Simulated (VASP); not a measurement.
# CsI, levels at Γ with a hybrid functional: which settings are enough?

CsI, Pm-3m (no. 221), 2 atoms in the cell. HSE03; PAW potentials Cs_sv, I (PBE set). VASP 6.6.1.

Wanted: direct gap at Γ within 0.02 eV; width of the valence levels at Γ within 0.03 eV; pressure within 0.3 GPa.

POSCAR:
```
CsI
1.0
    4.5667000000      0.0000000000      0.0000000000
    0.0000000000      4.5667000000      0.0000000000
    0.0000000000      0.0000000000      4.5667000000
Cs I
1 1
Direct
    0.0000000000      0.0000000000      0.0000000000
    0.5000000000      0.5000000000      0.5000000000
```

The series start from k mesh: 4 x 4 x 4; ENCUT (eV): 450; PRECFOCK: Fast; NKRED: 1; LMAXFOCK: 4; EDIFF (eV): 1e-6; ALGO: Normal (ACE). Each series keeps the choices made before it, and each single choice may use up half of a tolerance. Times cover all steps of a run.

## k mesh

| k mesh | Direct gap at Γ (eV) | Width of the valence levels at Γ (eV) | Pressure (GPa) | Time (s) |
|---|---|---|---|---|
| 2 x 2 x 2 | 4.733 | 21.796 | 1.40 | 23 |
| 4 x 4 x 4 | 4.755 | 21.684 | 0.57 | 79 |
| 6 x 6 x 6 (reference) | 4.755 | 21.681 | 0.55 | 407 |

Chosen: 4 x 4 x 4, the loosest value from which every tighter one stays within half of the tolerance.

## ENCUT (eV)

| ENCUT (eV) | Direct gap at Γ (eV) | Width of the valence levels at Γ (eV) | Pressure (GPa) |
|---|---|---|---|
| 300 | 4.754 | 21.683 | 0.53 |
| 350 | 4.754 | 21.684 | 0.53 |
| 400 | 4.754 | 21.684 | 0.56 |
| 450 | 4.755 | 21.684 | 0.57 |
| 520 | 4.754 | 21.685 | 0.57 |
| 600 | 4.754 | 21.685 | 0.57 |
| 700 (reference) | 4.754 | 21.685 | 0.57 |

Chosen: 300.

## PRECFOCK

| PRECFOCK | Direct gap at Γ (eV) | Width of the valence levels at Γ (eV) | Pressure (GPa) | Time (s) |
|---|---|---|---|---|
| Low | 4.755 | 21.684 | 0.48 | 41 |
| Fast | 4.754 | 21.683 | 0.53 | 54 |
| Normal | 4.754 | 21.684 | 0.52 | 114 |
| Accurate (reference) | 4.754 | 21.684 | 0.52 | 274 |

Chosen: Low.

## NKRED

| NKRED | Direct gap at Γ (eV) | Width of the valence levels at Γ (eV) | Pressure (GPa) | Time (s) |
|---|---|---|---|---|
| 2 | 4.808 | 21.647 | 0.43 | 30 |
| EVENONLY | 4.758 | 21.682 | 0.48 | 31 |
| 1 (reference) | 4.755 | 21.684 | 0.48 | 41 |

Chosen: EVENONLY.

## LMAXFOCK

| LMAXFOCK | Direct gap at Γ (eV) | Width of the valence levels at Γ (eV) | Pressure (GPa) | Time (s) |
|---|---|---|---|---|
| 2 | 4.760 | 21.679 | 0.46 | 22 |
| 4 | 4.758 | 21.682 | 0.48 | 31 |
| 6 (reference) | 4.758 | 21.682 | 0.48 | 28 |

Chosen: 2.

## EDIFF (eV)

| EDIFF (eV) | Direct gap at Γ (eV) | Width of the valence levels at Γ (eV) | Pressure (GPa) |
|---|---|---|---|
| 0.0001 | 4.763 | 21.670 | 0.41 |
| 1e-5 | 4.760 | 21.677 | 0.45 |
| 1e-6 | 4.760 | 21.679 | 0.46 |
| 1e-7 (reference) | 4.759 | 21.681 | 0.47 |

Chosen: 0.0001.

## ALGO

| ALGO | Direct gap at Γ (eV) | Width of the valence levels at Γ (eV) | Pressure (GPa) |
|---|---|---|---|
| Normal (ACE) | 4.763 | 21.670 | 0.41 |
| All | 4.759 | 21.682 | 0.46 |
| Damped, TIME 0.4 | 4.759 | 21.683 | 0.47 |
| Normal, LFOCKACE off | 4.763 | 21.670 | 0.41 |
| Normal, no PBE start | 4.762 | 21.637 | 0.39 |

Chosen: Normal (ACE).

All of these runs have EDIFF = 0.0001, as chosen above, so part of the differences may be unfinished self-consistency or another electronic state.

A joint check of all choices isn't shown.

## The input

INCAR.step1:
```
  ALGO = Normal
  EDIFF = 1E-5
  ENCUT = 300
  GGA = PE
  GGA_COMPAT = F
  ISIF = 2
  ISMEAR = 0
  KPAR = 4
  LASPH = T
  LCHARG = F
  LREAL = F
  LWAVE = T
  NBANDS = 15
  NELM = 150
  PREC = Accurate
  SIGMA = 0.02
```

INCAR.step2, as INCAR.step1 but for:
```
- EDIFF = 1E-5
- LWAVE = T
+ EDIFF = 1E-4
+ EVENONLY = T
+ HFSCREEN = 0.3
+ ISTART = 1
+ LHFCALC = T
+ LMAXFOCK = 2
+ LWAVE = F
+ PRECFOCK = Low
```

KPOINTS:
```
Automatic mesh
0
Gamma
  4 4 4
  0 0 0
```

Commands (each step's output is kept before the next begins):
```
cat potpaw_PBE.64/Cs_sv/POTCAR potpaw_PBE.64/I/POTCAR > POTCAR
cp INCAR.step1 INCAR
mpirun -np 4 vasp_std > vasp.out
cp INCAR.step2 INCAR
mpirun -np 4 vasp_std > vasp.out
```

The chosen input took VASP 6.6.1 20 s on 4 cores (Intel Xeon Platinum 8259CL @ 2.50GHz (Skylake/Cascade Lake)), a shared host.

## An input that fails: one k point

It runs to its end, but against the unchanged starting input it is off by 0.012 eV in the direct gap at Γ, 0.424 eV in the width of the valence levels at Γ, 12.05 GPa in the pressure.

k mesh: 4 × 4 × 4 becomes 1 × 1 × 1.
